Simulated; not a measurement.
# ZrCu (P2_1/m): reference runs

How does ZrCu come out in PBE? The cell is run as given and disturbed.

Program: an electronic-structure code. These are calculated values, not measurements. Logs are shortened: lines on timing, memory, paths and dates and some standing lists are left out, and cuts for length are marked.

### Step 1. The crystal as given

The structure is monoclinic, space group P2_1/m (No. 11). The conventional cell has a = 3.242 Å, b = 4.138 Å, c = 5.510 Å, α = 90.00°, β = 105.91°, γ = 90.00°. Zr (site symmetry m) has 7 Cu at 2.76 to 2.95 Å as nearest neighbours. Around Cu (site symmetry m) lie 2 Cu at 2.53 Å and 6 Zr at 2.76 to 2.86 Å.

The cell comes from a database or a generator and needn't be the stable form of this composition.

### Step 2. Single point, PBE

input.yaml reads:

```yaml
crystal:
  lattice:
    - [3.242189, 0.0, 0.0]
    - [0.0, 4.138216, 0.0]
    - [-1.510362, 0.0, 5.298499]
  atoms:
    - { symbol: Zr, position: [0.647402, 0.25, 0.806325] }
    - { symbol: Zr, position: [0.352598, 0.75, 0.193675] }
    - { symbol: Cu, position: [0.940783, 0.25, 0.362303] }
    - { symbol: Cu, position: [0.059217, 0.75, 0.637697] }
hamiltonian:
  xc: pbe
  pseudopotentials: { kind: paw }
kpoints:
  mp_grid: { grid: [9, 7, 5] }
scf:
  occupations: { method: fermi_dirac, width: 0.05 }
output:
  forces: true
  stress: true
  eigenvalues: true
```

Potentials or basis: built-in PAW.

Run with:

```
> dft run input.yaml --threads 2 --pin off --max-ram 5120MiB --backend cpu --events-out ev --progress --plain --runs-dir out
```

What it wrote:

```text
Warning: RAYON_NUM_THREADS=2 ignored (pool sized by the plan → 2); use --threads N
Engine: dft, aarch64-unknown-linux-gnu
Pseudopotentials: kind: paw
Pseudopotential: Zr, paw, valence charge 12, recommended cutoff 420 eV (normal), Zr.paw
Pseudopotential: Cu, paw, valence charge 19, recommended cutoff 420 eV (normal), Cu.paw
Functional definition: PBE
  parameter kappa = 0.804
  parameter beta = 0.06672455060314922
  exchange = pbe_x(kappa = kappa, mu = beta*pi^2/3)
  correlation = pbe_c(beta = beta)
Crystal: 4 atoms, lattice volume = 71.089 Å³
Basis set: ecut = 420 eV, 1389 PW (Γ), exchange–correlation on 48×60×80 points (8 copies of the dense FFT grid, shifted against one another)
Bands: 38, of which v1, the nominal top of the filled ones, is band 31 counted from 1 (30 counted from 0)
Symmetry: 4 space group operations
Space group: P21/m (ITA 11), of the structure as read, at distance tolerance 4.1e-5 Å
k-points: 92 of 315
Non-local potential: Zr, projectors of the file, l = 0: 3, l = 1: 2, l = 2: 2, l = 3: 2
Non-local potential: Cu, projectors of the file, l = 0: 3, l = 1: 2, l = 2: 3, l = 3: 1
PAW form: soft (Blöchl's): semilocal exchange-correlation on the pseudo side does not see the compensation charge
PAW one-centre angular grid: Zr, 590 points (default); XC on 64 Gauss nodes
PAW one-centre angular grid: Cu, 590 points (default); XC on 64 Gauss nodes
Initial density: superposition of atomic densities (neutral atoms: chi_scale 0, normalization atom), corrected by the library's trained network
Initial wavefunctions: pseudopotential atomic-orbital guess
Functional: x = pbe(κ = 0.804, μ = 0.2195149727645171), c = pbe(β = 0.06672455060314922)
SCF iter   1: F=—  HF=-21618.606702 eV  |F-HF|=—  |Δ(HF+E_count)|=         —  Δρ=3.65e-3  dr2=7.77e-3  ethr=1.77e-3  ⟨swp⟩=5.0  Hψ=11131  notcnv=0
preconditioner: auto → Kerker (q_TF=auto, 2.667 Å⁻¹)  [metal: Δε(μ)=0.005 eV  Ē_g=11.911 eV  σ=0.050 eV  W_gap=0.03  n_scr=26 (ndim 8)  ℏωp=28.5 eV  f_vac=0.000  D(μ)=3.77/eV (n_scr^D=40)]
SCF iter   2: F=—  HF=-21618.606710 eV  |F-HF|=—  |Δ(HF+E_count)|=   8.18e-6  Δρ=2.17e-3  dr2=2.89e-3  ethr=1.25e-5  ⟨swp⟩=2.0  Hψ=6281  notcnv=0
SCF iter   3: F=—  HF=-21618.606654 eV  |F-HF|=—  |Δ(HF+E_count)|=   5.60e-5  Δρ=5.44e-4  dr2=1.85e-4  ethr=4.66e-6  ⟨swp⟩=2.0  Hψ=4893  notcnv=0  defer=1
SCF iter   4: F=—  HF=-21618.606629 eV  |F-HF|=—  |Δ(HF+E_count)|=   2.45e-5  Δρ=2.94e-4  dr2=4.59e-5  ethr=2.98e-7  ⟨swp⟩=2.0  Hψ=4808  notcnv=0  defer=1
SCF iter   5: F=—  HF=-21618.606616 eV  |F-HF|=—  |Δ(HF+E_count)|=   1.31e-5  Δρ=4.21e-5  dr2=1.70e-6  ethr=7.41e-8  ⟨swp⟩=2.2  Hψ=4830  notcnv=0  defer=1
SCF iter   6: F=—  HF=-21618.606616 eV  |F-HF|=—  |Δ(HF+E_count)|=   1.54e-7  Δρ=1.80e-5  dr2=2.13e-7  ethr=2.74e-9  ⟨swp⟩=2.6  Hψ=5193  notcnv=0  defer=1
SCF iter   7: F=-21618.606616 eV  HF=-21618.606616 eV  |F-HF|=4.42e-9  |Δ(HF+E_count)|=   5.26e-9  Δρ=3.50e-6  dr2=7.92e-9  ethr=1.61e-10  ⟨swp⟩=5.2  Hψ=12148  notcnv=0
SCF 1 converged in 7 iterations: F = -21618.606616 eV  dr2 = 7.92e-9
SCF converged after 7 iterations
Free energy (F): -21618.606616 eV
Harris-Foulkes:  -21618.606616 eV  (|F-HF|=4.42e-9)
Internal energy: -21618.575150 eV  (E = F + TS)
E sigma→0 (E₀):  -21618.590883 eV
Entropy (-TS):   -0.031466 eV (-7.867 meV/atom)
Fermi energy:    14.692506 eV
--- Per-component energies (eV) ---
  E_band       = -993.531122
  E_kinetic    = 1263.571936
  E_local      = -11424.170835  (includes V_loc(G=0)·N_el)
  E_nonlocal   = 925.725171
  E_hartree    = 4949.653606
  E_xc         = -503.224826
  E_vxc        = -613.991399  (∫ρ·V_xc dr)
  E_paw        = -9222.452844  (= ΣΔE_a)
  E_vpaw       = -1043.974995  (= ΣTr[D̂ρ^β])
  E_aug_tail   = 0.000588  (compensation charges beyond the density's cutoff)
  E_ewald      = -7607.677946
  E_smearing   = -0.031466  (= −TS)
  E_closure    = 0.000000  (closes the sum)
  Σ components = -21618.606616   (vs F -21618.606616, Δ=0.00e0)
--- Forces (eV/Å), atoms counted from 1 ---
  atom   1  Zr     0.03703688     0.00000000    -0.04533895
  atom   2  Zr    -0.03703688    -0.00000000     0.04533895
  atom   3  Cu    -0.09772818    -0.00000000    -0.07569954
  atom   4  Cu     0.09772818     0.00000000     0.07569954
  max |Σ_I F_I| component: 1.39e-17 eV/Å
--- Stress (GPa, compression-positive) ---
       -0.953964       0.000000      -0.021298
        0.000000      -0.812376      -0.000000
       -0.021298      -0.000000      -1.132958
  P = ⅓ Tr σ = -0.9664 GPa (-9.664 kbar)
--- Band table (eV; the first three rows and the last of 92) ---
  k-point 0: bands = ["-98.4006", "-98.3955", "-55.7965", "-55.7572", "-55.7530", "-55.7366", "-55.7300", "-55.7250", "-34.1761", "-34.1141", "-12.3243", "-12.3095", "-12.0677", "-12.0424", "-11.9802", "-11.8794", "7.4742", "10.3741", "10.7012", "10.7220", "10.7786", "11.1487", "11.5227", "11.6557", "11.7155", "11.7591", "11.8052", "11.8225", "13.8464", "14.0129", "14.4712", "15.3258", "16.9328", "17.0106", "17.1224", "17.3676", "17.8783", "18.1915"]
  k-point 1: bands = ["-98.4006", "-98.3955", "-55.7965", "-55.7572", "-55.7530", "-55.7366", "-55.7301", "-55.7250", "-34.1745", "-34.1156", "-12.3071", "-12.3031", "-12.0745", "-12.0636", "-11.9820", "-11.8774", "7.7262", "10.4673", "10.5180", "10.6517", "10.8238", "11.1351", "11.4926", "11.5466", "11.7291", "11.7356", "11.7884", "11.8246", "13.6511", "14.0302", "14.5109", "15.3692", "16.1195", "16.8190", "17.3778", "17.5191", "17.6643", "18.6010"]
  k-point 2: bands = ["-98.4006", "-98.3955", "-55.7965", "-55.7572", "-55.7530", "-55.7366", "-55.7301", "-55.7250", "-34.1716", "-34.1184", "-12.2918", "-12.2703", "-12.1067", "-12.0864", "-11.9848", "-11.8742", "8.3390", "9.8751", "10.5323", "10.7060", "10.9013", "11.1144", "11.3964", "11.4452", "11.7054", "11.7469", "11.7499", "11.8288", "13.4634", "14.0431", "14.6080", "15.3841", "15.4140", "16.7871", "16.9434", "17.3971", "18.3648", "18.6073"]
  k-point 91: bands = ["-98.3985", "-98.3974", "-55.7865", "-55.7795", "-55.7393", "-55.7374", "-55.7304", "-55.7293", "-34.1059", "-34.1022", "-12.4284", "-12.4259", "-12.1516", "-12.1329", "-12.1213", "-12.1014", "10.0462", "10.4140", "10.8288", "10.8700", "11.1483", "11.3682", "11.5165", "11.6130", "11.8405", "12.0070", "12.2798", "12.3038", "13.3205", "13.8129", "14.3546", "14.4523", "15.1005", "15.3183", "17.6295", "17.9968", "18.6781", "18.8466"]
```

Run time: 6.7 s. Hardware: 2 threads of Arm Neoverse V1, shared host; peak memory 0.47 GiB.

Results:

```
Free energy            : -21618.6066 eV
Pressure               : -1.0 GPa
Largest force          : 0.124 eV/Å
Band gap on the k mesh : none (metal or under the smearing width)
```

Forces in eV/Å, atoms in the order of the input:
```
Zr   0.037  0.000 -0.045
Zr  -0.037  0.000  0.045
Cu  -0.098  0.000 -0.076
Cu   0.098  0.000  0.076
```

### Step 3. Single point, PBE (atoms moved at random, drawn with an rms of 0.05 Å)

input.yaml reads:

```yaml
crystal:
  lattice:
    - [3.242189, 0.0, 0.0]
    - [0.0, 4.138216, 0.0]
    - [-1.510362, 0.0, 5.298499]
  atoms:
    - { symbol: Zr, position: [0.647256, 0.248031, 0.810838] }
    - { symbol: Zr, position: [0.375962, 0.748358, 0.191309] }
    - { symbol: Cu, position: [0.934487, 0.252646, 0.36098] }
    - { symbol: Cu, position: [0.052892, 0.745723, 0.639027] }
hamiltonian:
  xc: pbe
  pseudopotentials: { kind: paw }
kpoints:
  mp_grid: { grid: [9, 7, 5] }
scf:
  occupations: { method: fermi_dirac, width: 0.05 }
output:
  forces: true
  stress: true
  eigenvalues: true
  write_density: true
  write_potential: true
  elf: true
  volumetric_format: npy
```

Potentials or basis: built-in PAW.

Run with:

```
> dft run input.yaml --threads 2 --pin off --max-ram 5120MiB --backend cpu --events-out ev --progress --plain --runs-dir out
```

What it wrote:

```text
Warning: RAYON_NUM_THREADS=2 ignored (pool sized by the plan → 2); use --threads N
Engine: dft, aarch64-unknown-linux-gnu
Pseudopotentials: kind: paw
Pseudopotential: Zr, paw, valence charge 12, recommended cutoff 420 eV (normal), Zr.paw
[... 62 lines left out ...]
  P = ⅓ Tr σ = -0.9048 GPa (-9.048 kbar)
--- Band table (eV; the first three rows and the last of 158) ---
  k-point 0: bands = ["-98.3864", "-98.3795", "-55.7832", "-55.7451", "-55.7405", "-55.7255", "-55.7110", "-55.7047", "-34.1735", "-34.1053", "-12.3289", "-12.3176", "-12.0537", "-12.0379", "-11.9742", "-11.8686", "7.4846", "10.3837", "10.7308", "10.7516", "10.7981", "11.1787", "11.5267", "11.6671", "11.7162", "11.7614", "11.8236", "11.8406", "13.8058", "13.9826", "14.4701", "15.3212", "16.9198", "17.0514", "17.1527", "17.3569", "17.8059", "18.3115"]
  k-point 1: bands = ["-98.3864", "-98.3796", "-55.7832", "-55.7451", "-55.7405", "-55.7255", "-55.7110", "-55.7047", "-34.1720", "-34.1067", "-12.3141", "-12.3104", "-12.0605", "-12.0575", "-11.9757", "-11.8670", "7.7390", "10.4863", "10.5331", "10.6809", "10.8442", "11.1654", "11.5046", "11.5602", "11.7207", "11.7516", "11.8042", "11.8392", "13.6155", "13.9954", "14.5116", "15.3619", "16.0858", "16.8516", "17.3630", "17.5500", "17.7402", "18.5820"]
  k-point 2: bands = ["-98.3864", "-98.3795", "-55.7832", "-55.7451", "-55.7405", "-55.7255", "-55.7110", "-55.7047", "-34.1695", "-34.1092", "-12.3022", "-12.2787", "-12.0982", "-12.0704", "-11.9781", "-11.8643", "8.3624", "9.8731", "10.5615", "10.7290", "10.9227", "11.1454", "11.4128", "11.4685", "11.7042", "11.7493", "11.7735", "11.8422", "13.4244", "14.0042", "14.6169", "15.3642", "15.3868", "16.8124", "17.0064", "17.3775", "18.3440", "18.6175"]
  k-point 157: bands = ["-98.3862", "-98.3796", "-55.7819", "-55.7506", "-55.7359", "-55.7258", "-55.7130", "-55.7070", "-34.1103", "-34.0885", "-12.4342", "-12.4182", "-12.1864", "-12.1284", "-12.0914", "-12.0371", "9.7994", "10.6556", "10.7531", "10.9625", "11.0471", "11.2514", "11.3144", "11.4631", "11.7869", "11.9659", "12.0585", "12.5963", "12.9192", "13.5744", "14.5507", "14.8725", "15.4439", "15.8455", "17.0258", "17.3978", "18.9232", "19.7197"]
```

rho_z.tsv:

```text
# z_ang	rho[e/angstrom^3]
# format = dft-planar-average/11
# lattice	3.242189000	0.000000000	0.000000000
# lattice	0.000000000	4.138216000	0.000000000
# lattice	-1.510362000	0.000000000	5.298499000
# sites	4
# site	40	0.873867380	1.026405853	4.296224332
# site	40	0.929994017	3.096867049	1.013650545
# site	29	2.484572997	1.045503720	1.912652169
# site	29	-0.793676237	3.085962850	3.385883920
0.000000	2.054505e-1
0.137739	2.229021e-1
0.275478	2.798586e-1
0.413217	3.741100e-1
0.550956	4.898769e-1
0.688695	5.975313e-1
0.826434	6.729879e-1
0.964174	7.147663e-1
1.101913	7.397051e-1
1.239652	7.683475e-1
1.377391	8.217342e-1
1.515130	9.553218e-1
1.652869	1.259753e0
1.790608	1.730486e0
1.928347	2.101042e0
2.066086	2.024803e0
2.203825	1.523190e0
2.341564	9.544176e-1
2.479303	5.700283e-1
2.617042	3.819629e-1
2.754782	3.281429e-1
2.892521	3.816713e-1
3.030260	5.693847e-1
3.167999	9.532898e-1
3.305738	1.521344e0
3.443477	2.021728e0
3.581216	2.095927e0
3.718955	1.722785e0
3.856694	1.250125e0
3.994433	9.459050e-1
4.132172	8.148071e-1
4.269911	7.645734e-1
4.407650	7.382655e-1
4.545390	7.152692e-1
4.683129	6.763316e-1
4.820868	6.043549e-1
4.958607	4.989076e-1
5.096346	3.827315e-1
5.234085	2.859848e-1
5.371824	2.258891e-1
```

v_z.tsv:

```text
# z_ang	v_es[eV]	v_tot[eV]
# format = dft-planar-average/11
# xc	pbe
# density_cutoff_ev	1680
# datasets	Zr=:simpson_from_first_knot:soft	Cu=:simpson_from_first_knot:soft
# lattice	3.242189000	0.000000000	0.000000000
# lattice	0.000000000	4.138216000	0.000000000
# lattice	-1.510362000	0.000000000	5.298499000
# sites	4
# site	40	0.873867380	1.026405853	4.296224332
# site	40	0.929994017	3.096867049	1.013650545
# site	29	2.484572997	1.045503720	1.912652169
# site	29	-0.793676237	3.085962850	3.385883920
0.000000	1.227855e1	3.063382e0
0.137739	1.197896e1	2.592056e0
0.275478	1.099021e1	1.145047e0
0.413217	9.412420e0	-9.944069e-1
0.550956	7.539558e0	-3.426039e0
0.688695	5.694609e0	-5.780629e0
[... 32 lines left out ...]
5.234085	1.087147e1	9.921397e-1
5.371824	1.191937e1	2.509762e0
```

It took 27 s on 2 threads of Arm Neoverse V1, shared host; peak memory 0.57 GiB.

What came out:

```
Free energy            : -21618.5724 eV
Pressure               : -0.9 GPa
Largest force          : 0.571 eV/Å
Band gap on the k mesh : none (metal or under the smearing width)
```

Forces in eV/Å, atoms in the order of the input:
```
Zr   0.182 -0.032 -0.256
Zr  -0.541  0.068  0.171
Cu   0.132 -0.161  0.034
Cu   0.227  0.125  0.050
```

Levels at points of the mesh, in eV from the Fermi level:
| k point | band 27 | band 28 | band 29 | band 30 | band 31 | band 32 | band 33 | band 34 | band 35 | band 36 |
| --- | --- | --- | --- | --- | --- | --- | --- | --- | --- | --- |
| (0.00, 0.00, 0.00) | -2.86 | -2.85 | -0.88 | -0.70 | -0.22 | 0.64 | 2.23 | 2.37 | 2.47 | 2.67 |
